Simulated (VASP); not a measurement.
Crystal: Sr3SnO.

```xyz
5
Lattice="5.1200 0.0000 0.0000 0.0000 5.1200 0.0000 0.0000 0.0000 5.1200" Properties=species:S:1:pos:R:3 pbc="T T T"
Sn    0.0000    0.0000    0.0000
Sr    2.5600    2.5600    0.0000
Sr    2.5600    0.0000    2.5600
Sr    0.0000    2.5600    2.5600
O     2.5600    2.5600    2.5600
```

* Program: VASP 6.6.1
* Task: relaxation of cell and atoms
* Functional: LDA
* Potentials or basis: VASP PAW LDA potentials, release 64 (Sn_d, Sr_sv, O)
* Cutoff: 600 eV
* k mesh: 5 × 5 × 5
* Occupations: fermi-dirac, width 0.05 eV
* Spin: no spin polarisation

At the start: pressure -2.5 GPa; volume 26.84 Å³/atom.

Task: Where does the relaxation end?

Result: Over 3 steps the energy falls by 11.2 meV/atom and the volume is 25.49 Å³/atom (-5.1 %); space group Pm-3m (No. 221, to 0.05 Å).

Step by step:
```
step  energy change (eV)  largest force (eV/Å)  pressure (GPa)  volume (Å³)
   1              0.0000                0.0000           -2.54       134.22
   2             -0.0536                0.0000            0.57       126.13
   3             -0.0559                0.0000            0.00       127.44
```

Final structure:
```
Sn Sr O
1.0
     5.03227    0.00000    0.00000
     0.00000    5.03227    0.00000
     0.00000    0.00000    5.03227
Sn Sr O
1 3 1
Direct
  0.00000 0.00000 0.00000
  0.50000 0.50000 0.00000
  0.50000 0.00000 0.50000
  0.00000 0.50000 0.50000
  0.50000 0.50000 0.50000
```

Timing: the LDA cell relaxation behind this (5 atoms in its input) took 11 min of wall time on one MPI rank of Intel Xeon Platinum 8488C (Sapphire Rapids). Command: `mpirun -np 1 vasp_std > vasp.out`. The host was shared with other jobs, which can slow a run.
